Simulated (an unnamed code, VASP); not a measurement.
Given: the input of a run of the unnamed code on FeO.

Contents of input.yaml:

```yaml
crystal:
  lattice:
    - [0.0, 2.1976736406, 2.1976736406]
    - [2.1976736406, 0.0, 2.1976736406]
    - [2.1976736406, 2.1976736406, 0.0]
  atoms:
    - { symbol: Fe, position: [0.0, 0.0, 0.0], spin: 3.0 }
    - { symbol: O, position: [0.5, 0.5, 0.5] }
hamiltonian:
  xc: pbe
  pseudopotentials: { kind: paw }
magnetization:
  spin_polarized: true
kpoints:
  mp_grid: { grid: [11, 11, 11] }
scf:
  occupations: { method: fermi_dirac, width: 0.05 }
output:
  forces: true
  stress: true
  eigenvalues: true
```

Potentials or basis: unnamed-code PAW.

Launch:

```sh
$ dft run input.yaml --threads 1 --pin off --max-ram 3584MiB --backend cpu --events-out ev --progress --plain --runs-dir out
```

Q: Translate it to VASP 6.6.1. Potentials there: VASP PAW PBE potentials, release 64 (Fe, O).

A: As run (the cutoff follows the program's own potentials):

The input INCAR:

```
SYSTEM = FeO
  PREC = Accurate
  ENCUT = 520
  EDIFF = 1E-6
  ISMEAR = -1
  SIGMA = 0.05
  LREAL = .FALSE.
  LASPH = .TRUE.
  NELM = 150
  ALGO = Normal
  ISIF = 2
  LWAVE = .FALSE.
  LCHARG = .TRUE.
  ISPIN = 2
  MAGMOM = 3 0
  LORBIT = 11
  LMAXMIX = 4
  GGA = PE
  LELF = .TRUE.
  LVHAR = .TRUE.
  NBANDS = 18
```

KPOINTS

```
Automatic mesh
0
G
  11 11 11
  0 0 0
```

The input POSCAR:

```
FeO
1.0
    0.0000000000      2.1976736406      2.1976736406
    2.1976736406      0.0000000000      2.1976736406
    2.1976736406      2.1976736406      0.0000000000
Fe O
1 1
Direct
    0.0000000000      0.0000000000      0.0000000000
    0.5000000000      0.5000000000      0.5000000000
```

Potentials or basis: VASP PAW PBE potentials, release 64 (Fe, O).

The run is started by

```bash
$ cat potpaw_PBE.64/Fe/POTCAR potpaw_PBE.64/O/POTCAR > POTCAR
$ mpirun -np 1 vasp_std > vasp.out
```

Both were run:

|  | VASP | unnamed code | unnamed code less VASP |
| --- | --- | --- | --- |
| gap on the k mesh at the Fermi level (eV) | none | none | - |
| pressure (GPa) | -9.7 | -9.6 | +0.05 |
| net moment per atom (μB) | 2.00 | 2.00 | 0.000 |
| size of the moment on the site where the two differ most (μB) | 3.63 | 3.48 | -0.152 |

Site moments also hang on the region over which each program counts them. A gap of «none» marks a metal or a gap that the smearing closes. The functional is the same, so the differences come from potentials, cutoffs and numerics. The two sets of potentials don't hold the same shells in valence.

Caveats: a cell with one magnetic atom can't hold antiferromagnetic order, which such compounds often take; semilocal functionals often make such compounds metallic where correlation or magnetic order opens a gap, which also shifts bond lengths; the pressure holds a Pulay correction of +0.6 GPa for the finite cutoff (unnamed code).

Cost of the runs:

- unnamed code: 2.6 s of wall time on 1 thread of an Intel Xeon at 2.3 GHz, started by `dft run input.yaml --threads 1 --pin off --max-ram 3584MiB --backend cpu --events-out ev --progress --plain --runs-dir out`.

Each run was timed once on a host shared with other jobs, which can slow it. A run may also have computed things that aren't shown. The unnamed code was a development build. These times show the scale of the cost.
